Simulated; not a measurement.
ReB2

Computed with an electronic-structure code (plane waves, PAW, 420 eV cutoff): PBE, scalar-relativistic, no spin polarisation, 12×12×4 k-mesh, Gaussian smearing of 0.05 eV. The datasets are the program's generated set soft_2.

```yaml
crystal:
  lattice:
    - [2.90937, 0.00000, 0.00000]
    - [-1.45468, 2.51958, 0.00000]
    - [0.00000, 0.00000, 7.49886]
  atoms:
    - { symbol: Re, position: [0.33333, 0.66667, 0.25000] }
    - { symbol: Re, position: [0.66667, 0.33333, 0.75000] }
    - { symbol: B, position: [0.33333, 0.66667, 0.54759] }
    - { symbol: B, position: [0.66667, 0.33333, 0.04759] }
    - { symbol: B, position: [0.33333, 0.66667, 0.95241] }
    - { symbol: B, position: [0.66667, 0.33333, 0.45241] }
```

The chain of runs began from a cell as deposited in COD, expanded in volume.

The cell has space group P6_3/mmc (read at 0.01 Å). In it the stress is 0.00, 0.00, 0.00, 0.00, 0.00, 0.00 GPa and the largest force component 0.000 eV/Å. Each change below starts from this cell, without further relaxation. Stress is in GPa, positive in compression, in the order xx, yy, zz, yz, xz, xy; energies are counted from the cell above and are free energies with the smearing's entropy, which match forces and stress in a metal.

Q: What happens when atom 5 (B) is moved by 0.05 Å along y?

A: The energy changes by 17.2 meV per cell, and the force on it along the shift is -0.705 eV/Å (−F/u = 14.11 eV/Å²). Stress: -0.88, 1.09, 0.12, 0.05, 0.00, 0.00.
```tsv
atom	Fx (eV/Å)	Fy	Fz
Re1	0.000	0.088	-0.005
Re2	0.000	0.326	-0.018
B3	0.000	-0.044	-0.004
B4	0.000	0.333	0.027
B5	0.000	-0.705	0.000
B6	0.000	0.003	-0.001
```
In a harmonic crystal the energy would rise by −½F·u = ½ × 14.11 × 0.05² eV = 17.6 meV, which matches.

Q: What happens when atom 4 (B) is moved by 0.05 Å along x?

A: The energy changes by 16.4 meV per cell, and the force on it along the shift is -0.658 eV/Å (−F/u = 13.16 eV/Å²). Stress: 0.16, 0.05, 0.11, -0.02, -0.03, 0.93.
```
atom  Fx (eV/Å)      Fy      Fz
 Re1      0.312   0.014   0.017
 Re2      0.088   0.000   0.005
  B3      0.001   0.002   0.001
  B4     -0.658  -0.047  -0.001
  B5      0.301   0.032  -0.026
  B6     -0.043  -0.001   0.004
```
In a harmonic crystal the energy would rise by −½F·u = ½ × 13.16 × 0.05² eV = 16.5 meV, which matches.

Q: A single strain component, atoms carried along, gave the stress 0.00, 0.06, 0.04, 2.54, 0.00, 0.00. Which component, and about how large?

A: An engineering strain of -1 % in yz; the energy changes by 4.3 meV per cell.

Q: A single strain component, atoms carried along, gave the stress 1.17, 1.17, 10.78, 0.00, 0.00, 0.00. Which component, and about how large?

A: An engineering strain of -1 % in zz; the energy changes by 18.2 meV per cell.

Q: All atoms and the cell are disturbed at random:
```
CELL_PARAMETERS angstrom
2.91746 -0.01181 -0.04956
-1.46896 2.52359 0.01126
-0.12774 -0.04024 7.51909
ATOMIC_POSITIONS crystal
Re 0.28161 0.67303 0.22562
Re 0.63319 0.34816 0.74415
B 0.34725 0.59497 0.56549
B 0.57404 0.28122 0.04404
B 0.38617 0.69710 0.97164
B 0.77774 0.40552 0.44905
```
Give the energy change, the stress and the forces.

A: 3386.6 meV per cell; stress 15.24, 16.50, 34.35, -7.10, 16.48, -5.36 GPa.
```tsv
atom	Fx (eV/Å)	Fy	Fz
Re1	2.414	-0.716	7.062
Re2	4.921	-2.118	3.646
B3	-3.335	2.785	-4.207
B4	0.792	2.717	-0.201
B5	-1.651	-1.213	-6.351
B6	-3.141	-1.454	0.052
```

Q: All atoms and the cell are disturbed at random:
```xyz
6
Lattice="2.8678 0.0181 0.0048 -1.4182 2.5072 0.0094 0.0125 0.0351 7.4863" Properties=species:S:1:pos:R:3 pbc="T T T"
Re    0.0674    1.7218    1.8763
Re    1.4197    0.8501    5.6579
B     0.0327    1.7340    4.0885
B     1.3581    0.8309    0.3711
B     0.0410    1.6903    7.1097
B     1.4672    0.8544    3.3981
```
Give the energy change, the stress and the forces.

A: 233.8 meV per cell; stress 9.69, 6.51, 5.57, -2.40, -1.05, -6.31 GPa.
| atom | Fx (eV/Å) | Fy | Fz |
| --- | --- | --- | --- |
| Re1 | -1.277 | -0.613 | 0.188 |
| Re2 | 0.744 | 0.392 | -1.457 |
| B3 | -0.218 | -0.597 | 0.519 |
| B4 | 1.533 | 0.005 | -0.147 |
| B5 | -1.040 | 0.263 | 0.786 |
| B6 | 0.258 | 0.550 | 0.111 |

Spin–orbit coupling, which matters for such heavy elements, is left out.

Run times: 7 timed runs behind this (PBE single point; inputs of 6 atoms) took 1 to 21 s of wall time each (median 7.3 s), on 4 threads of Arm Neoverse V2. Launch command: `dft run input.yaml --threads 4 --pin off --max-ram 7168MiB --backend cpu --events-out ev --progress --plain --runs-dir out`. The hosts were shared with other jobs. The program was a development build.
